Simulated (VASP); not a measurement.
Crystal: SrH2O2.

```
Sr H O
1.0
     9.83839    0.00000    0.00000
     0.00000    3.91296    0.00000
     0.00000    0.00000    6.01057
Sr H O
4 8 8
Direct
  0.34048 0.75000 0.60243
  0.65952 0.25000 0.39757
  0.15952 0.25000 0.10243
  0.84048 0.75000 0.89757
  0.02647 0.75000 0.37126
  0.97353 0.25000 0.62874
  0.47353 0.25000 0.87126
  0.52647 0.75000 0.12874
  0.40793 0.25000 0.18493
  0.59207 0.75000 0.81507
  0.09207 0.75000 0.68493
  0.90793 0.25000 0.31507
  0.62481 0.75000 0.12692
  0.37519 0.25000 0.87308
  0.87519 0.25000 0.62692
  0.12481 0.75000 0.37308
  0.39365 0.25000 0.34573
  0.60635 0.75000 0.65427
  0.10635 0.75000 0.84573
  0.89365 0.25000 0.15427
```

The cell comes from a database or a generator and needn't be the stable form of this composition.

Base run:

```yaml
Program: VASP 6.6.1
Functional: PBE
Potentials_or_basis: VASP PAW PBE potentials, release 64 (Sr_sv, H, O)
Cutoff: 520 eV
k_mesh: 2 × 5 × 4
Occupations: fermi-dirac, width 0.02 eV
Spin: no spin polarisation
```

Its results: band gap on the k mesh 4.22 eV, indirect (least direct gap 4.39 eV); pressure 2.5 GPa; largest force 0.414 eV/Å.

Question: The run is repeated on the same cell with these changes: functional from PBE to r2SCAN. What comes out?

Answer: Band gap on the k mesh 4.77 eV, indirect (least direct gap 4.95 eV); pressure 0.1 GPa; largest force 0.013 eV/Å.

r2SCAN gives the wider gap, since meta-GGAs in the generalised Kohn-Sham scheme recover part of the derivative discontinuity.

Caveats: an odd mesh through Γ misses points on the zone boundary, where band edges often lie; the PAW data sets were made with another functional, which shifts forces and pressure a little (some runs).

Run times: of two timed runs behind this (inputs of 20 atoms), the shorter needed 11 min of wall time and the longer 18 min, on one MPI rank of Intel Xeon Platinum 8488C (Sapphire Rapids). Launch command: `mpirun -np 1 vasp_std > vasp.out`. The hosts were shared, so the times are rough.
